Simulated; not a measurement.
The elements of this relaxed trial crystal are hidden behind letters.

```
lattice vectors (Å)
   3.9881    0.0000    0.0000
  -1.9940    3.4538    0.0000
   0.0000    0.0000    6.4054
fractional positions
X 0.3333 0.6667 0.2500
X 0.6667 0.3333 0.7500
Z 0.0000 0.0000 0.0000
Z 0.0000 0.0000 0.5000
```

Method: DFT PBE, scalar-relativistic, plane waves, PAW. Plane waves to 420 eV, a 12×12×6 mesh through Γ for the 4-atom cell and 0.10 eV Gaussian smearing; no spin polarisation.

```
Space group                                : P6_3/mmc (No. 194)
Conventional cell                          : a = 3.988 Å, c = 6.405 Å
Volume per atom                            : 22.06 Å³
Density                                    : 5.49 g/cm³
Formation energy                           : +0.10 eV/atom
Gap on the 12×12×6 mesh of the 4-atom cell : 0 eV (a metal)
```

Energies are uncorrected and count from the elements' standard states at the same level.

Task: X is a p-block element of period 5 and Z is a p-block element of period 3. Which elements are they?

Result: X = In, Z = P, so the formula is InP, here in the anti-nickel arsenide type. Density times volume gives a mean mass of 5.49 × 22.06/1.6605 = 72.9 u per atom, and this set has 72.9 u. In has 6 P at 2.80 Å; P has 6 In at 2.80 Å and 2 P at 3.20 Å. Other sets within the hints have nearly the same mass, so mass alone doesn't settle it; this one was computed.

A structure relaxed within its symmetry needn't be a true minimum. Another cell of the same search, in C2/m, lies 108 meV/atom lower, so this cell isn't the stable form at this level. A cell as deposited in COD, relaxed alike (F-43m), lies 240 meV/atom below the lowest cell that the search refined.

Run times: 4 of the runs behind this (PBE cell relaxation; inputs of 2 to 4 atoms) needed 8.1 s to 3.2 min of wall time each, on one thread of Arm Neoverse V1. Launch command: `dft run input.yaml --threads 1 --pin off --max-ram 2560MiB --backend cpu --events-out ev --progress --plain --runs-dir out`. The hosts were shared with other jobs. The program was a development build.
